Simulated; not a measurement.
This script for a run that restarts from a saved state of CdTe, space group F-43m with the program through its Python package holds a mistake.

The script, `run_restart.py`:
```python
"""A run of CdTe that can be started again."""

import dft

lattice = dft.Lattice.of(
    (0.0, 3.205, 3.205),
    (3.205, 0.0, 3.205),
    (3.205, 3.205, 0.0),
)
sites = [
    ("Cd", (0.0, 0.0, 0.0)),
    ("Te", (0.25, 0.25, 0.25)),
]
cdte = dft.Crystal(lattice=lattice)
for symbol, position in sites:
    cdte = cdte.atom(symbol, position)

job = cdte.calculation()
job = job.occupations("fixed")
job = job.basis(38 * dft.RY)
job = job.functional("PBE")
job = job.kpoints(5, 5, 5)
job = job.forces()
job = job.checkpoint(write="state")
with dft.exiting_at_sigterm():
    done = job.run(resume=True)
print("returned:", type(done).__name__)
print(f"F = {done.report['free_energy_ev']:.5f} eV, {done.report['n_iterations']} iterations")
```

Output of `python run_restart.py`:
```text
Traceback (most recent call last):
  File "run_restart.py", line 20, in <module>
    job = job.basis(38 * dft.RY)
                         ^^^^^^^^^
  ...
dft.errors.NameNotExported: module 'dft' has no attribute 'RY'. Did you mean: 'Ry'?
```
(Library frames cut from the traceback.)

Output of `python run_restart.py`:
```text
Traceback (most recent call last):
  File "run_restart.py", line 20, in <module>
    job = job.basis(38 * dft.RY)
                         ^^^^^^^^^
  ...
dft.errors.NameNotExported: module 'dft' has no attribute 'RY'. Did you mean: 'Ry'?
```
(Library frames cut from the traceback.)

Why does it end like this?

The fault: the package has no unit of that spelling. Mended:

```diff
--- before
+++ after
@@ -19,3 +19,3 @@
 job = job.occupations("fixed")
-job = job.basis(38 * dft.RY)
+job = job.basis(38 * dft.Ry)
 job = job.functional("PBE")
```

After the fix:

Output of `python run_restart.py`:
```text
returned: RunOutcome
F = -15235.24322 eV, 6 iterations
```

Output of `python run_restart.py`:
```text
returned: CompletedStep
F = -15235.24322 eV, 6 iterations
```

Notes:
- Total energies depend on the potentials; only differences at equal settings carry meaning. A total without «per atom» is that of the cell as typed.
- Of the deposited cell: the entry's cell lengths or inner coordinates differ somewhat from later room-temperature determinations.
- The starting cell is as deposited in a crystallographic database; the results hold for this polymorph, which needn't be the stable one.
- Wall time of the script: 3.3 s on 1 thread of AMD EPYC 7R13 Processor (Zen 3), on a shared host, peak memory 0.41 GiB.

(Lines on the test bed's own set-up are left out of the output.)
